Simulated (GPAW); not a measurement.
Crystal: LiH.

```
Li H
1.0
     0.00000    2.03675    2.03675
     2.03675    0.00000    2.03675
     2.03675    2.03675    0.00000
Li H
1 1
Direct
  0.00000 0.00000 0.00000
  0.50000 0.50000 0.50000
```

```yaml
Program: GPAW 26.7.0
Task: relaxation of cell and atoms
Functional: PBEsol
Dispersion: D3(BJ)+ATM
Potentials_or_basis: PAW data sets generated in the run's folder for this functional
Cutoff: 800 eV
Basis: pw
k_mesh: 11 × 11 × 11
Occupations: fermi-dirac, width 0.05 eV
Spin: no spin polarisation
```

At the start: pressure -4.3 GPa; volume 8.45 Å³/atom.

**Question.** How do energy, volume and symmetry change on relaxing?

**Answer.** Over 4 steps the energy falls by 14.9 meV/atom and the volume is 7.43 Å³/atom (-12.0 %); space group Fm-3m (No. 225, to 0.05 Å).

The path:
```csv
step,energy change (eV),largest force (eV/Å),pressure (GPa),volume (Å³)
1,0.0000,0.0000,-4.28,16.90
2,-0.0021,0.0000,-4.16,16.82
3,-0.0296,0.0000,0.50,14.67
4,-0.0299,0.0000,-0.04,14.86
```

Final structure:
```cif
data_structure
_symmetry_space_group_name_H-M 'P 1'
_symmetry_Int_Tables_number 1
_cell_length_a 2.7598
_cell_length_b 2.7598
_cell_length_c 2.7598
_cell_angle_alpha 60.000
_cell_angle_beta 60.000
_cell_angle_gamma 60.000
_cell_volume 14.86
loop_
_atom_site_label
_atom_site_type_symbol
_atom_site_fract_x
_atom_site_fract_y
_atom_site_fract_z
_atom_site_occupancy
Li1 Li 0.00000 0.00000 0.00000 1
H1 H 0.50000 0.50000 0.50000 1
```

Caveat: the data sets keep Ga 3d, Li 1s and Be 1s frozen, and some such compounds lay over 1.5 % in volume off other programs; the real-space grid changes only in steps as the cell moves.

Cost: the GPAW run behind this (2 atoms in its input) needed 29 s on one thread of Intel Xeon Platinum 8488C (Sapphire Rapids). The host was shared with other jobs.
